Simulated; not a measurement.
## From the elastic tensor of ZrS to moduli and sound speeds

The calculation used DFT r2SCAN, scalar-relativistic, plane waves, PAW. Cutoff 500 eV, 14×14×14 k-points (Γ-centred), Fermi-Dirac smearing of 0.15 eV. No spin polarisation.

Symmetry: Fm-3m, No. 225, cubic system. The conventional cell has a = 5.228 Å, b = 5.228 Å, c = 5.228 Å, α = 90.00°, β = 90.00°, γ = 90.00°. Zr (site symmetry m-3m) has 6 S at 2.61 Å as nearest neighbours. S (site symmetry m-3m) is surrounded by 6 Zr at 2.61 Å.

In a metal, frequencies and elastic constants depend on the k mesh and the smearing, soft modes and shear constants most. A semilocal functional can close a gap that the real compound has.

Relaxed-ion constants (GPa, on the Cartesian axes of the calculation):
```
324.0  45.9  45.9   0.0   0.0   0.0
 45.9 324.0  45.9   0.0   0.0   0.0
 45.9  45.9 324.0   0.0   0.0   0.0
  0.0   0.0   0.0  27.1   0.0   0.0
  0.0   0.0   0.0   0.0  27.1   0.0
  0.0   0.0   0.0   0.0   0.0  27.1
```

Density 5.731 g/cm³; 2 atoms in 35.72 Å³.

The values that follow are for a polycrystal of randomly turned grains, by Hill's mean where one number stands. In a crystal this anisotropic the Voigt and Reuss bounds lie far apart, so Hill's mean and the sound speeds and Debye temperature from it are rough.

With S = C⁻¹: B_V = (C11+C22+C33+2(C12+C13+C23))/9, G_V = (C11+C22+C33−C12−C13−C23+3(C44+C55+C66))/15, 1/B_R = S11+S22+S33+2(S12+S13+S23), 15/G_R = 4(S11+S22+S33−S12−S13−S23)+3(S44+S55+S66); Hill is their mean. Then v_l = √((B+4G/3)/ρ), v_t = √(G/ρ), v_m = [(2/v_t³+1/v_l³)/3]^(−1/3) and Θ = (ħ/k_B)·v_m·(6π²n/V)^(1/3) for n atoms in the volume V; E = 9BG/(3B+G), ν = (3B−2G)/(2(3B+G)) and A^U = 5G_V/G_R + B_V/B_R − 6.

```
Bulk modulus, Voigt / Reuss / Hill          : 138.6 / 138.6 / 138.6 GPa
Shear modulus, Voigt / Reuss / Hill         : 71.9 / 40.0 / 55.9 GPa
Young's modulus                             : 148 GPa
Poisson ratio                               : 0.322
Pugh ratio B/G                              : 2.48 (over 1.75, the rule of thumb for ductile)
Universal anisotropy index                  : 3.98
Longitudinal and transverse sound speeds    : 6099 and 3124 m/s
Debye temperature from the mean sound speed : 399 K
```

The cubic constants describe a crystal that strongly resists stretching along the cube axes (C11 = 324.0 GPa) but yields easily to shear of the cube faces (C44 = 27.1 GPa). It is therefore stiffest in tension along ⟨100⟩ and most compliant along ⟨111⟩. Axial strain works directly against the straight Zr–S bonds, with their σ overlap of Zr d and S p orbitals, whereas C44 shear mainly bends right angles. Inversion symmetry at both sites rules out internal displacements as the source of this softness. Zr(II) keeps two d electrons, and their partly filled t2g-derived bands probably lower C44 further, since this shear splits and repopulates them, as in electron-rich rock-salt carbides and nitrides.

B/G stays above 1.75 with either shear bound, but this reflects easy elastic shear and doesn't establish dislocation mobility or fracture resistance. The constants satisfy the cubic Born criteria, so the lattice is stable against small homogeneous strains; stability against finite-wavevector phonons or competing structures doesn't follow.

Cost: a run of the r2SCAN elastic-constant calculation behind this (2 atoms in its input) needed 86 s on one thread of Intel Xeon 6975P-C (Granite Rapids), with a peak memory of 0.73 GiB. Command: `dft run input.yaml --threads 1 --pin off --max-ram 3072MiB --backend cpu --events-out ev --progress --plain --runs-dir out`. The host was shared with other jobs. The program was a development build.
